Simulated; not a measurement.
The system is BaF2 (Frankdicksonite).

```xyz
3
Lattice="0.0000 3.1000 3.1000 3.1000 0.0000 3.1000 3.1000 3.1000 0.0000" Properties=species:S:1:pos:R:3 pbc="T T T"
Ba    0.0000    0.0000    0.0000
F     4.6501    4.6501    4.6501
F     1.5500    1.5500    1.5500
```

* Program: an electronic-structure code
* Task: single point
* Functional: PBE
* Potentials or basis: all-electron LAPW, scalar-relativistic
* Cutoff: 215 eV (chosen from the basis error)
* Basis error allowed: 0.001 eV/atom
* k mesh: 8 × 8 × 8
* Occupations: fermi-dirac, width 0.05 eV
* Spin: no spin polarisation

On this cell: pressure 1.3 GPa; largest force zero by symmetry; band gap on the k mesh 6.83 eV, indirect (least direct gap 6.92 eV).

The same run follows on a disturbed copy (atoms moved at random, drawn with an rms of 0.05 Å):

```
Ba F
1.0
     0.00000    3.10005    3.10005
     3.10005    0.00000    3.10005
     3.10005    3.10005    0.00000
Ba F
1 2
Direct
  0.01209 0.01108 0.98309
  0.75274 0.75754 0.74234
  0.23943 0.25306 0.25909
```

Q: What changes?

A: The energy moves by +5.0 meV/atom; pressure 1.4 GPa; largest force 0.278 eV/Å; band gap on the k mesh 6.82 eV, indirect (least direct gap 6.88 eV).

Forces on the atoms (eV/Å):
```
Ba   0.132  0.046 -0.231
F    0.014  0.018  0.003
F   -0.146 -0.064  0.228
```

Stress tensor (GPa, compression positive):
```
 1.45  0.39 -0.18
 0.39  1.46 -0.28
-0.18 -0.28  1.42
```

Caveats: spin-orbit coupling is left out, which moves the levels of the heavy elements.

A k mesh can miss the band edges.

Cost: of two timed runs behind this (PBE single point; inputs of 3 atoms), the shorter took 5.7 s of wall time and the longer 81 s, on 2 threads of Arm Neoverse V1. Launch command: `dft run input.yaml --threads 2 --pin off --max-ram 6144MiB --backend cpu --events-out ev --progress --plain --runs-dir out`. The hosts were shared, and the program was a development build.
